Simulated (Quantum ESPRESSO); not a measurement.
Crystal: NdH2.

```
Nd H
1.0
     0.00000    2.73500    2.73500
     2.73500    0.00000    2.73500
     2.73500    2.73500    0.00000
Nd H
1 2
Direct
  0.00000 0.00000 0.00000
  0.75000 0.75000 0.75000
  0.25000 0.25000 0.25000
```

- Program: Quantum ESPRESSO 7.5
- Task: single point
- Functional: PBE
- Potentials or basis: SSSP 1.3 efficiency PBE
- Cutoff: 816 eV
- Density cutoff: 6531 eV
- k mesh: 8 × 8 × 8
- Occupations: fermi-dirac, width 0.05 eV
- Spin: collinear spin, ferromagnetic start
- Starting moments: [3.0, 0.0, 0.0] μB

On this cell: pressure 1.3 GPa; largest force zero by symmetry; net moment 3.77 μB per cell; site moments Nd +3.15; H +0.01 μB; band gap on the k mesh none (metal or under the smearing width).

The same run follows on a disturbed copy (atoms moved at random, drawn with an rms of 0.05 Å):

```
CELL_PARAMETERS angstrom
0.00000 2.73500 2.73500
2.73500 0.00000 2.73500
2.73500 2.73500 0.00000
ATOMIC_POSITIONS crystal
Nd 0.00101 0.00032 0.99790
H 0.73359 0.75118 0.76483
H 0.24813 0.27298 0.24282
```

Task: What changes?

Result: The energy (extrapolated to zero smearing) moves by +5.4 meV/atom; pressure 1.4 GPa; largest force 0.278 eV/Å; net moment 3.77 μB per cell; site moments Nd +3.12; H +0.00 μB; band gap on the k mesh none (metal or under the smearing width).

Forces on the atoms (eV/Å):
```
Nd   0.259 -0.096  0.030
H   -0.125  0.009  0.170
H   -0.134  0.087 -0.200
```

Stress tensor (GPa, compression positive):
```
 1.39 -1.31  0.27
-1.31  1.44 -0.02
 0.27 -0.02  1.38
```

Caveats: the magnetic or orbital state may not be the lowest; spin-orbit coupling is left out, which moves the levels of the heavy elements; without U or exact exchange the f levels are misplaced, which can close gaps and shift moments and volumes.

Run times: of two timed runs behind this (PBE single point; inputs of 3 atoms), the shorter took 2.4 min of wall time and the longer 21 min, on one thread of Arm Neoverse V1. Launch command of the longer: `OMP_NUM_THREADS=1 pw.x -in pw.in > pw.out`. The hosts were shared with other jobs.
